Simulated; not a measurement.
# MgSe (Fm-3m): further runs

Runs on MgSe. Level: PBEsol. Tasks: single point, equation of state.

All numbers are computed with an electronic-structure code; they aren't measurements. Logs are shortened: lines on timing, memory, paths and dates and some standing lists are left out, and cuts for length are marked.

### 1 The structure

Symmetry: Fm-3m, No. 225, cubic system. Conventional cell: a = 5.451 Å, b = 5.451 Å, c = 5.451 Å, α = 90.00°, β = 90.00°, γ = 90.00°. Se (site symmetry m-3m) is surrounded by 6 Mg at 2.73 Å. Mg (site symmetry m-3m) has 6 Se at 2.73 Å as nearest neighbours.

### 2 Single point, PBEsol, 19.03 Å³/atom (volume scaled by 0.94)

File input.yaml:

```yaml
crystal:
  lattice:
    - [0.0, 2.6698619393, 2.6698619393]
    - [2.6698619393, 0.0, 2.6698619393]
    - [2.6698619393, 2.6698619393, 0.0]
  atoms:
    - { symbol: Se, position: [0.5, 0.5, 0.5] }
    - { symbol: Mg, position: [0.0, 0.0, 0.0] }
kpoints:
  mp_grid: { grid: [8, 8, 8] }
scf:
  occupations: { method: fermi_dirac, width: 0.05 }
hamiltonian:
  xc: pbesol
  pseudopotentials: { kind: all_electron, lapw: { basis_error: 0.001 } }
output:
  forces: true
  stress: true
  eigenvalues: true
```

Potentials or basis: all-electron LAPW, scalar-relativistic.

Started as:

```sh
$ dft run input.yaml --threads 1 --pin off --max-ram 3072MiB --backend cpu --events-out ev --progress --plain --runs-dir out
```

The log of the run:

```text
Warning: RAYON_NUM_THREADS=1 ignored (pool sized by the plan → 1); use --threads N
LAPW: plane waves up to 7.303 Å⁻¹, error target 1.0e-3 eV per atom; small_component_spin mean_spin; Mg in spheres of 1.269 Å, 10 of its electrons in bands, Dirac shells []; Se in spheres of 1.401 Å, 24 of its electrons in bands, Dirac shells [] (how accurate: hamiltonian.pseudopotentials.lapw.basis_error, Limitations)
Engine: dft, x86_64-unknown-linux-gnu
Pseudopotentials: kind: all_electron
Pseudopotential: Se, LAPW, valence charge 24, lapw/all_electron/scalar/gaussian/Se, Koelling and Harmon's equation, gaussian nucleus
Pseudopotential: Mg, LAPW, valence charge 10, lapw/all_electron/scalar/gaussian/Mg, Koelling and Harmon's equation, gaussian nucleus
Functional definition: PBEsol
  exchange = pbesol_x
  correlation = pbesol_c
Crystal: 2 atoms, lattice volume = 38.062 Å³
Basis set: ecut = 203.21501187873298 eV, 259 PW (Γ), exchange–correlation at level 2
Bands: 21, of which v1, the nominal top of the filled ones, is band 17 counted from 1 (16 counted from 0)
Symmetry: 48 space group operations
Space group: Fm-3m (ITA 225), of the structure as read, at distance tolerance 3.4e-5 Å
k-points: 29 of 512
Non-local potential: Se, projectors of the file, none
Non-local potential: Mg, projectors of the file, none
Initial density: superposition of atomic densities (chi_scale 0.1, normalization cell, long waves kept (reshape's long-wave potential 0.00 eV rms))
Initial wavefunctions: plane waves of lowest kinetic energy (no species holds an atomic orbital)
Functional: x = pbesol(κ = 0.804, μ = 0.12345679012345678), c = pbesol(β = 0.046)
iter 1 solved again at ethr=1.81e-3 eV; its pass at ethr=1.00e-1 eV (dr2=6.17e-1 eV) is discarded
SCF iter   1: F=—  HF=-71523.202899 eV  |F-HF|=—  |Δ(HF+E_count)|=         —  Δρ=3.02e-2  dr2=6.17e-1  ethr=1.81e-3  ⟨swp⟩=2.0  Hψ=4022  notcnv=0
preconditioner: auto → none  [insulator: Δε(μ)=2.590 eV  Ē_g=11.975 eV  σ=0.050 eV  W_gap=1.00  n_scr=14 (ndim 8)  ℏωp=17.0 eV  f_vac=0.000  D(μ)=0.00/eV (n_scr^D=0)  ε∞_Penn≈3.0]
iter 2 solved again at ethr=8.68e-5 eV; its pass at ethr=1.81e-3 eV (dr2=2.95e-2 eV) is discarded
SCF iter   2: F=—  HF=-71522.956837 eV  |F-HF|=—  |Δ(HF+E_count)|=   2.46e-1  Δρ=7.41e-3  dr2=2.95e-2  ethr=8.68e-5  ⟨swp⟩=2.0  Hψ=3112  notcnv=0
SCF iter   3: F=—  HF=-71522.949980 eV  |F-HF|=—  |Δ(HF+E_count)|=         —  Δρ=2.98e-3  dr2=4.71e-3  ethr=8.67e-5  ⟨swp⟩=2.0  Hψ=1741  notcnv=0
the basis was enlarged: its passes take 134.1 KiB over the memory plan, 1 of 1 planned eigensolver slots
SCF iter   4: F=—  HF=-71522.949573 eV  |F-HF|=—  |Δ(HF+E_count)|=   4.07e-4  Δρ=6.15e-4  dr2=1.14e-4  ethr=1.39e-5  ⟨swp⟩=2.0  Hψ=1742  notcnv=0
SCF iter   5: F=—  HF=-71522.949590 eV  |F-HF|=—  |Δ(HF+E_count)|=   1.70e-5  Δρ=1.06e-4  dr2=3.51e-6  ethr=3.37e-7  ⟨swp⟩=2.1  Hψ=1747  notcnv=0
SCF iter   6: F=—  HF=-71522.949592 eV  |F-HF|=—  |Δ(HF+E_count)|=   2.26e-6  Δρ=1.20e-5  dr2=4.46e-8  ethr=1.03e-8  ⟨swp⟩=2.0  Hψ=1740  notcnv=0
SCF iter   7: F=-71522.949592 eV  HF=-71522.949592 eV  |F-HF|=3.64e-10  |Δ(HF+E_count)|=   4.71e-8  Δρ=9.66e-7  dr2=2.45e-10  ethr=1.31e-10  ⟨swp⟩=2.7  Hψ=1777  notcnv=0
SCF 1 converged in 7 iterations: F = -71522.949592 eV  dr2 = 2.45e-10
SCF converged after 7 iterations
Free energy (F): -71522.949592 eV
Harris-Foulkes:  -71522.949592 eV  (|F-HF|=3.64e-10)
Internal energy: -71522.949592 eV  (E = F + TS)
E sigma→0 (E₀):  -71522.949592 eV
Fermi energy:    9.681656 eV
--- Per-component energies (eV) ---
  E_band       = -1893.766322
  E_kinetic    = 73091.228556
  E_xc         = -2788.220913
  E_electrostatic = -141825.957236  (all electrons and nuclei)
  E_smearing   = -0.000000  (= −TS)
  E_closure    = 0.000000  (closes the sum)
  E_atoms      = -71514.898091  (free atoms, spherical and without spin; not in F)
  Σ components = -71522.949592   (vs F -71522.949592, Δ=0.00e0)
  Basis errors (estimates in eV, not in F): energy 3.7e-4 per atom: plane waves 3.3e-4 (1.8e-4 summed), levels above the bands 2.4e-62, relativity 6.2e-9, radial functions 4.1e-5, core shells 1.9e-14; eigenvalues (radial functions only) 4.5e-6; not estimated: angular momenta, meshes, grids; target (lapw.basis_error) 1.0e-3; muffin-tin radii Mg 1.269 Å, Se 1.401 Å
--- Forces (eV/Å), atoms counted from 1 ---
  atom   1  Se    -0.00000000     0.00000000    -0.00000000
  atom   2  Mg     0.00000000    -0.00000000    -0.00000000
  max |Σ_I F_I| component: 4.77e-31 eV/Å
--- Stress (GPa, compression-positive) ---
        4.483375       0.000000      -0.000000
        0.000000       4.483375       0.000000
       -0.000000       0.000000       4.483375
  P = ⅓ Tr σ = 4.4834 GPa (44.834 kbar)
--- Band table (eV; the first three rows and the last of 29) ---
  k-point 0: bands = ["-197.4810", "-137.1468", "-137.1468", "-137.1468", "-66.1458", "-37.5973", "-37.5973", "-37.5897", "-37.5897", "-37.5897", "-33.0929", "-33.0929", "-33.0929", "-4.6065", "8.7289", "8.7289", "8.7289", "11.6574", "16.0515", "16.0515", "16.0515"]
  k-point 1: bands = ["-197.4810", "-137.1468", "-137.1468", "-137.1468", "-66.1457", "-37.5973", "-37.5973", "-37.5896", "-37.5896", "-37.5896", "-33.0936", "-33.0929", "-33.0929", "-4.4575", "7.4468", "8.6120", "8.6120", "12.6028", "15.7749", "16.3163", "16.3163"]
  k-point 2: bands = ["-197.4810", "-137.1468", "-137.1468", "-137.1468", "-66.1457", "-37.5974", "-37.5974", "-37.5896", "-37.5894", "-37.5894", "-33.0954", "-33.0930", "-33.0930", "-4.0545", "5.5133", "8.3616", "8.3616", "12.9507", "15.8393", "15.8393", "16.7823"]
  k-point 28: bands = ["-197.4810", "-137.1468", "-137.1468", "-137.1468", "-66.1455", "-37.5974", "-37.5973", "-37.5893", "-37.5893", "-37.5887", "-33.0961", "-33.0961", "-33.0945", "-2.9106", "5.0892", "5.0892", "5.9647", "13.4989", "15.8787", "16.3000", "16.3000"]
```

Wall time 1.6 s (1 thread of AMD EPYC 9R45 (Zen 5), shared host); peak memory 0.29 GiB.

What came out:

```
Free energy            : -71522.9496 eV
Pressure               : 4.5 GPa
Band gap on the k mesh : 1.87 eV, indirect (least direct gap 2.93 eV)
```

### 3 Single point, PBEsol, 19.44 Å³/atom (volume scaled by 0.96)

Edit input.yaml of step 2 so:

```diff
@@ -2,5 +2,5 @@
   lattice:
-    - [0.0, 2.6698619393, 2.6698619393]
-    - [2.6698619393, 0.0, 2.6698619393]
-    - [2.6698619393, 2.6698619393, 0.0]
+    - [0.0, 2.6886644034, 2.6886644034]
+    - [2.6886644034, 0.0, 2.6886644034]
+    - [2.6886644034, 2.6886644034, 0.0]
   atoms:
```

Potentials or basis: all-electron LAPW, scalar-relativistic.

Started as:

```sh
$ dft run input.yaml --threads 1 --pin off --max-ram 3072MiB --backend cpu --events-out ev --progress --plain --runs-dir out
```

It took 1.6 s on 1 thread of AMD EPYC 9R45 (Zen 5), shared host; peak memory 0.29 GiB.

It converged, with:

| Property | Result |
| --- | --- |
| Free energy | -71522.9680 eV |
| Pressure | 2.8 GPa |
| Band gap on the k mesh | 1.84 eV, indirect (least direct gap 2.78 eV) |

### 4 Single point, PBEsol, 19.84 Å³/atom (volume scaled by 0.98)

Edit input.yaml of step 3 so:

```diff
@@ -2,5 +2,5 @@
   lattice:
-    - [0.0, 2.6886644034, 2.6886644034]
-    - [2.6886644034, 0.0, 2.6886644034]
-    - [2.6886644034, 2.6886644034, 0.0]
+    - [0.0, 2.7072075025, 2.7072075025]
+    - [2.7072075025, 0.0, 2.7072075025]
+    - [2.7072075025, 2.7072075025, 0.0]
   atoms:
```

Started as:

```sh
$ dft run input.yaml --threads 1 --pin off --max-ram 3072MiB --backend cpu --events-out ev --progress --plain --runs-dir out
```

Wall time 1.6 s (1 thread of AMD EPYC 9R45 (Zen 5), shared host); peak memory 0.28 GiB.

It converged, with:

```
Free energy            : -71522.9783 eV
Pressure               : 1.3 GPa
Band gap on the k mesh : 1.81 eV, indirect (least direct gap 2.64 eV)
```

### 5 Single point, PBEsol, 20.25 Å³/atom

Edit input.yaml of step 4 so:

```diff
@@ -2,5 +2,5 @@
   lattice:
-    - [0.0, 2.7072075025, 2.7072075025]
-    - [2.7072075025, 0.0, 2.7072075025]
-    - [2.7072075025, 2.7072075025, 0.0]
+    - [0.0, 2.7255, 2.7255]
+    - [2.7255, 0.0, 2.7255]
+    - [2.7255, 2.7255, 0.0]
   atoms:
```

Started as:

```sh
$ dft run input.yaml --threads 1 --pin off --max-ram 3072MiB --backend cpu --events-out ev --progress --plain --runs-dir out
```

It took 1.5 s on 1 thread of AMD EPYC 9R45 (Zen 5), shared host; peak memory 0.28 GiB.

Results (log left out):

| Quantity | Value |
| --- | --- |
| Free energy | -71522.9814 eV |
| Pressure | -0.1 GPa |
| Band gap on the k mesh | 1.77 eV, indirect (least direct gap 2.50 eV) |

### 6 Single point, PBEsol, 20.65 Å³/atom (volume scaled by 1.02)

Edit input.yaml of step 5 so:

```diff
@@ -2,5 +2,5 @@
   lattice:
-    - [0.0, 2.7255, 2.7255]
-    - [2.7255, 0.0, 2.7255]
-    - [2.7255, 2.7255, 0.0]
+    - [0.0, 2.7435501949, 2.7435501949]
+    - [2.7435501949, 0.0, 2.7435501949]
+    - [2.7435501949, 2.7435501949, 0.0]
   atoms:
```

Potentials or basis: all-electron LAPW, scalar-relativistic.

Started as:

```sh
$ dft run input.yaml --threads 1 --pin off --max-ram 3072MiB --backend cpu --events-out ev --progress --plain --runs-dir out
```

Wall time 1.5 s (1 thread of AMD EPYC 9R45 (Zen 5), shared host); peak memory 0.28 GiB.

Results (log left out):

| Item | Value |
| --- | --- |
| Free energy | -71522.9780 eV |
| Pressure | -1.3 GPa |
| Band gap on the k mesh | 1.74 eV, indirect (least direct gap 2.37 eV) |

### 7 Single point, PBEsol, 21.06 Å³/atom (volume scaled by 1.04)

Edit input.yaml of step 6 so:

```diff
@@ -2,5 +2,5 @@
   lattice:
-    - [0.0, 2.7435501949, 2.7435501949]
-    - [2.7435501949, 0.0, 2.7435501949]
-    - [2.7435501949, 2.7435501949, 0.0]
+    - [0.0, 2.7613659551, 2.7613659551]
+    - [2.7613659551, 0.0, 2.7613659551]
+    - [2.7613659551, 2.7613659551, 0.0]
   atoms:
```

Started as:

```sh
$ dft run input.yaml --threads 1 --pin off --max-ram 3072MiB --backend cpu --events-out ev --progress --plain --runs-dir out
```

Run time: 1.5 s. Hardware: 1 thread of AMD EPYC 9R45 (Zen 5), shared host; peak memory 0.28 GiB.

Results (log left out):

- Free energy: -71522.9686 eV
- Pressure: -2.4 GPa
- Band gap on the k mesh: 1.71 eV, indirect (least direct gap 2.25 eV)

### 8 Single point, PBEsol, 21.46 Å³/atom (volume scaled by 1.06)

Edit input.yaml of step 7 so:

```diff
@@ -2,5 +2,5 @@
   lattice:
-    - [0.0, 2.7613659551, 2.7613659551]
-    - [2.7613659551, 0.0, 2.7613659551]
-    - [2.7613659551, 2.7613659551, 0.0]
+    - [0.0, 2.7789547475, 2.7789547475]
+    - [2.7789547475, 0.0, 2.7789547475]
+    - [2.7789547475, 2.7789547475, 0.0]
   atoms:
```

Started as:

```sh
$ dft run input.yaml --threads 1 --pin off --max-ram 3072MiB --backend cpu --events-out ev --progress --plain --runs-dir out
```

Wall time 1.4 s (1 thread of AMD EPYC 9R45 (Zen 5), shared host); peak memory 0.28 GiB.

It converged, with:

| Quantity | Value |
| --- | --- |
| Free energy | -71522.9539 eV |
| Pressure | -3.4 GPa |
| Band gap on the k mesh | 1.68 eV, indirect (least direct gap 2.13 eV) |

### 9 Equation of state, PBEsol

Potentials or basis: all-electron LAPW, scalar-relativistic.

This step only gathers the single runs of the series.

Results:

| Item | Value |
| --- | --- |
| Equilibrium volume | 20.23 Å³/atom |
| Bulk modulus | 65 GPa |
| Pressure derivative of the bulk modulus | 4.1 |

Energy against volume, from the lowest point:
```tsv
volume (Å³/atom)	energy (meV/atom)
19.031	15.89
19.436	6.70
19.841	1.54
20.246	0.00
20.651	1.71
21.056	6.39
21.461	13.72
```
